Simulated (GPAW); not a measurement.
A run of GPAW 26.7.0 is set up as follows.

run.py

```python
from ase import Atoms
from ase.filters import FrechetCellFilter
from ase.io import write
from ase.optimize import BFGS
from ase.units import GPa
from gpaw import GPAW, PW, setup_paths

setup_paths.insert(0, '.')

atoms = Atoms(['Zn', 'Zn'],
              cell=[[2.67, 0.0, 0.0],
                    [-1.335, 2.3122878281, 0.0],
                    [0.0, 0.0, 4.966]],
              scaled_positions=[[0.6666666667, 0.3333333333, 0.75],
                                [0.3333333333, 0.6666666667, 0.25]],
              pbc=True)

calc = GPAW(mode=PW(600),
            xc='PBEsol',
            kpts={'size': (8, 8, 4), 'gamma': True},
            occupations={'name': 'fermi-dirac', 'width': 0.05},
            nbands=21,
            convergence={'density': 1e-05, 'forces': 0.0001},
            maxiter=150,
            txt='gpaw.txt')
atoms.calc = calc
opt = BFGS(FrechetCellFilter(atoms, scalar_pressure=5 * GPa), trajectory='relax.traj', logfile='-')
done = opt.run(fmax=0.02, steps=60)
calc.write('gs.gpw')
write('result.traj', atoms)
print('Converged:', done)
print('Cell:', atoms.cell.cellpar().round(4))
print('Volume:', round(atoms.get_volume(), 4))
print(atoms.get_scaled_positions().round(5))
```

Potentials or basis: PAW data sets generated in the run's folder for this functional, pw.

The run is started by

```sh
$ gpaw-setup -f PBEsol Zn
$ OMP_NUM_THREADS=1 python run.py
```

(1) Estimate the space group after relaxing (to 0.05 Å).

(2) Predict the relaxed cell.

(3) Predict the band gap on the k mesh.

(4) What does it give for the relaxed volume?

## Answers

(1) P6_3/mmc (No. 194).

(2) a = 2.644 Å, b = 2.644 Å, c = 4.398 Å, α = 90.00°, β = 90.00°, γ = 120.00°.

(3) none (metal or under the smearing width).

(4) 13.31 Å³/atom.

Caveat: the real-space grid changes only in steps as the cell moves.

The PBEsol cell relaxation behind this (2 atoms in its input) took 2.6 min of wall time on one thread of Intel Xeon at 2.5 GHz (Skylake/Cascade Lake). The host was shared with other jobs.
